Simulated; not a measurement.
Space group P6_3/mmc (No. 194). a = 3.176 Å, b = 3.176 Å, c = 13.794 Å, α = 90.00°, β = 90.00°, γ = 120.00°
| atom | site | symmetry | x | y | z |
| --- | --- | --- | --- | --- | --- |
| Ti | 4f | 3m. | 0.3333 | 0.6667 | 0.0805 |
| Sn | 2d | -6m2 | 0.3333 | 0.6667 | 0.7500 |
| C | 2a | -3m. | 0.0000 | 0.0000 | 0.0000 |

Equation of state of this Ti₂SnC structure (not necessarily the ground state), with shape and atoms relaxed at each volume where symmetry leaves them free. It has no gap at any of these volumes. Theory: DFT PBE, scalar-relativistic, plane waves, PAW.

Settings: cutoff 420 eV, Γ-centred mesh 12×12×4 on the computed 8-atom cell, Gaussian smearing of 0.10 eV; no spin polarisation.

| V (Å³/atom) | E − E(largest V) (meV/atom) | P (GPa) |
| --- | --- | --- |
| 13.253 | 63.28 | 23.16 |
| 13.705 | 8.61 | 15.84 |
| 14.157 | -27.03 | 9.64 |
| 14.609 | -46.55 | 4.40 |
| 15.060 | -52.49 | -0.02 |
| 15.512 | -47.00 | -3.72 |
| 15.964 | -31.99 | -6.79 |
| 16.566 | 0.00 | -10.01 |

Question: Fit a third-order Birch–Murnaghan equation to E(V).

Answer: V0 = 15.06 Å³/atom, B0 = 134 GPa, B0' = 4.8.

Cost: 8 runs of about 14 core-minutes in all, on Arm Neoverse V1 (shared hosts).